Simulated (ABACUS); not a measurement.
MgTe:

```
CELL_PARAMETERS angstrom
4.52000 0.00000 0.00000
-2.26000 3.91443 0.00000
0.00000 0.00000 7.33000
ATOMIC_POSITIONS crystal
Te 0.66667 0.33333 0.88500
Te 0.33333 0.66667 0.38500
Mg 0.66667 0.33333 0.50000
Mg 0.33333 0.66667 0.00000
```

| Property | Result |
| --- | --- |
| Program | ABACUS 3.10.1 |
| Task | single point |
| Functional | PBE |
| Potentials or basis | PseudoDojo NC SR 0.4.1 PBE standard |
| Cutoff | 1143 eV |
| Density cutoff | 4572 eV |
| Basis | plane waves |
| k mesh | 7 × 7 × 4 |
| Occupations | fermi-dirac, width 0.05 eV |
| Spin | no spin polarisation |

On this cell: pressure 2.4 GPa; largest force 0.235 eV/Å; band gap on the k mesh 2.55 eV, direct.

The same run follows on a disturbed copy (atoms moved at random, drawn with an rms of 0.05 Å):

```
Te Mg
1.0
     4.52000    0.00000    0.00000
    -2.26000    3.91443    0.00000
     0.00000    0.00000    7.33000
Te Mg
2 2
Direct
  0.67203 0.33586 0.89375
  0.33991 0.66717 0.38047
  0.66142 0.32166 0.49801
  0.33635 0.68324 0.00161
```

Question: What changes?

Answer: The energy moves by +11.8 meV/atom; pressure 2.5 GPa; largest force 0.716 eV/Å; band gap on the k mesh 2.51 eV, direct.

Forces in eV/Å, atoms in the order of the input:
```
Te  -0.205  0.298 -0.618
Te  -0.123 -0.238  0.052
Mg   0.117  0.255  0.419
Mg   0.212 -0.314  0.148
```

Stress tensor (GPa, compression positive):
```
 2.36  0.13  0.28
 0.13  3.89 -0.06
 0.28 -0.06  1.39
```

Caveats: spin-orbit coupling is left out, which moves the levels of the heavy elements; an odd mesh through Γ misses points on the zone boundary, where band edges often lie (some runs).

Timing: of two timed runs behind this (PBE single point; inputs of 4 atoms), the shorter needed 30 s of wall time and the longer 1.8 min, on 4 MPI ranks of Intel Xeon 6975P-C (Granite Rapids). Launch command: `OMP_NUM_THREADS=1 mpirun -np 4 abacus > log`. The hosts were shared with other jobs, which can slow a run.
